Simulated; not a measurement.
Runs of the program on CsBr. Symmetry: Pm-3m, No. 221, cubic system. Conventional cell: a = 4.326 Å, b = 4.326 Å, c = 4.326 Å, α = 90.00°, β = 90.00°, γ = 90.00°. Around Cs (site symmetry m-3m) lie 8 Br at 3.75 Å. Br (site symmetry m-3m) is surrounded by 8 Cs at 3.75 Å. The cell comes from a database or a generator and needn't be the stable form of this composition.

```tsv
task	level	potentials or basis	k mesh	cutoff (eV)	basis error allowed	gap on the mesh (eV)	pressure (GPa)
single point	PBE0	all-electron PAW datasets made for the crystal	4 × 4 × 4	340	-	6.30	(a)
band structure	r2SCAN	all-electron LAPW, scalar-relativistic	6 × 6 × 6	100	0.001 eV/atom	5.18	0.0
single point	PBE	all-electron PAW datasets made for the crystal	4 × 4 × 4	200	-	4.42	0.6
band structure	PBEsol	all-electron LAPW, scalar-relativistic	6 × 6 × 6	100	0.001 eV/atom	4.23	(b)
```

Alike in all rows: no spin polarisation; cell as given; smearing fermi-dirac 0.05 eV.

Q: Fill in the values left out.

A: (a) 0.3; (b) -0.8.

Caveats: spin-orbit coupling is left out, which moves the levels of the heavy elements.

A k mesh can miss the band edges, and the runs leave out spin-orbit coupling on Br, Cs.

The runs don't all hold the same shells in valence.

Wall time of the runs with 2 atoms in the input: PBE single point, 5.2 s; PBEsol band structure, 6.5 s; r2SCAN band structure, 10 s; PBE0 single point, 2.5 min. They ran on one thread of Intel Xeon at 2.7 GHz. Each time covers all that its run computed. The hosts were shared, so the times are rough. The program was a development build.
